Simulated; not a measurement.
# ZnSe: a line through an energy map

How does the energy of ZnSe (F-43m, No. 216; 2 atoms in the cell) vary with strain +e along z and -e/2 along x and y, at strain +e along x and -e along y = 0 %?

Computed with an electronic-structure code (DFT LDA, scalar-relativistic, plane waves, PAW, unless a step's input says otherwise).

8 further runs of the same task are left out: 8 set aside as unsound or not needed.

### 1 The structure to begin with

The structure is cubic, space group F-43m (No. 216). Conventional cell: a = 5.567 Å, b = 5.567 Å, c = 5.567 Å, α = 90.00°, β = 90.00°, γ = 90.00°. Zn (site symmetry -43m) is surrounded by 4 Se at 2.41 Å. Around Se (site symmetry -43m) lie 4 Zn at 2.41 Å.

As a file:

```cif
data_structure
_symmetry_space_group_name_H-M 'P 1'
_symmetry_Int_Tables_number 1
_cell_length_a 3.9366
_cell_length_b 3.9366
_cell_length_c 3.9366
_cell_angle_alpha 60.000
_cell_angle_beta 60.000
_cell_angle_gamma 60.000
_cell_volume 43.14
loop_
_atom_site_label
_atom_site_type_symbol
_atom_site_fract_x
_atom_site_fract_y
_atom_site_fract_z
_atom_site_occupancy
Zn1 Zn 0.00000 0.00000 0.00000 1
Se1 Se 0.75000 0.75000 0.75000 1
```

It is the result of an earlier relaxation at this level (volume 21.57 Å³/atom; gap on the mesh: 1.25 eV).

### 2 The scan

The energy is mapped over two homogeneous strains; x, y and z are the crystal's own axes (z along the conventional c), which in the input's Cartesian frame point along (1.00, 0.00, 0.00), (0.00, 0.00, -1.00), (0.00, 1.00, 0.00).

- strain +e along x and -e along y: 9 values from −4 to 4 %
- strain +e along z and -e/2 along x and y: 9 values from −11.00 to 11.00 %

Nothing else is relaxed (symmetry fixes all fractional coordinates). Energies count from the relaxed crystal. Points are written as (first, second).

### 3 Grid point (0 %, −11.00 %)

The input, input.yaml:

```yaml
crystal:
  lattice:
    - [0.0, 2.4774125984, 2.9367081925]
    - [2.9367081925, 0.0, 2.9367081925]
    - [2.9367081925, 2.4774125984, 0.0]
  atoms:
    - { symbol: Zn, position: [0.0, 0.0, 0.0] }
    - { symbol: Se, position: [0.75, 0.75, 0.75] }
basis:
  ecutwfc: 520.0
kpoints:
  mp_grid: { grid: [8, 8, 8] }
hamiltonian:
  xc: lda
  pseudopotentials: { kind: paw, paw: { folder: soft_1 } }
scf:
  occupations: { method: gaussian, width: 0.05 }
output:
  forces: true
  stress: true
  eigenvalues: true
```

The run is started by

```sh
$ dft run input.yaml --threads 1 --pin off --max-ram 2048MiB --backend cpu --events-out ev --progress --plain --runs-dir out
```

The session goes on with these runs: the other points of the line.

What does the calculation give? Wanted: for each run, strain +e along z and -e/2 along x and y; energy; slope; pressure.

As calculated:

| strain +e along z and -e/2 along x and y (%) | step | energy (meV/atom) | slope (meV/atom per %) | pressure (GPa) | band gap on the k-mesh (eV) |
| --- | --- | --- | --- | --- | --- |
| −11.00 | 3 | 39.7 | −6.5 | −0.057 | 0.90 |
| −8.25 | 4 | 23.4 | −5.3 | −0.023 | 0.98 |
| −5.50 | 5 | 10.9 | −3.8 | −0.006 | 1.06 |
| −2.75 | 6 | 2.8 | −2.0 | 0.000 | 1.15 |
| 0.00 | – | 0.0 | 0.0 | 0.000 | 1.25 |
| 2.75 | 7 | 3.1 | 2.3 | 0.003 | 1.19 |
| 5.50 | – | 12.7 | 4.8 | 0.016 | 1.11 |
| 8.25 | 8 | 29.7 | 7.6 | 0.049 | 1.01 |
| 11.00 | 9 | 54.6 | 10.6 | 0.114 | 0.88 |

Energies count from the relaxed crystal. Rows without a step come from runs not printed here or follow by symmetry. Slopes come from the forces (and the stress, where the cell changes), not from differences of energies.

In words: Along the line the energy is lowest at 0.00 %, 0.0 meV/atom from the zero. A fit to energies and slopes at the lowest point and its two neighbours puts the minimum at 0.000 %, with a curvature of about 0.78 meV/atom per %². Divided by the reference volume, that is a stiffness of about 58 GPa for this pattern of strain. The highest point computed, at 11.00 %, lies 54.6 meV/atom above the lowest. This is one cut through a surface in two coordinates; it holds the lowest point sampled, which need not be a minimum.

The gaps are Kohn-Sham values of a semilocal functional, not quasiparticle or optical gaps. Such gaps usually fall short of the measured ones.

Cost: 9 timed runs behind this (inputs of 2 atoms) needed 3.1 s to 4.7 min of wall time each (median 4 s), on one thread of Intel Xeon 6975P-C (Granite Rapids). For example: LDA single point (7 runs), 3.1 to 4.3 s each; LDA cell relaxation, 19 s. This isn't a like-for-like benchmark. The hosts were shared, so the times are rough. The program was a development build.
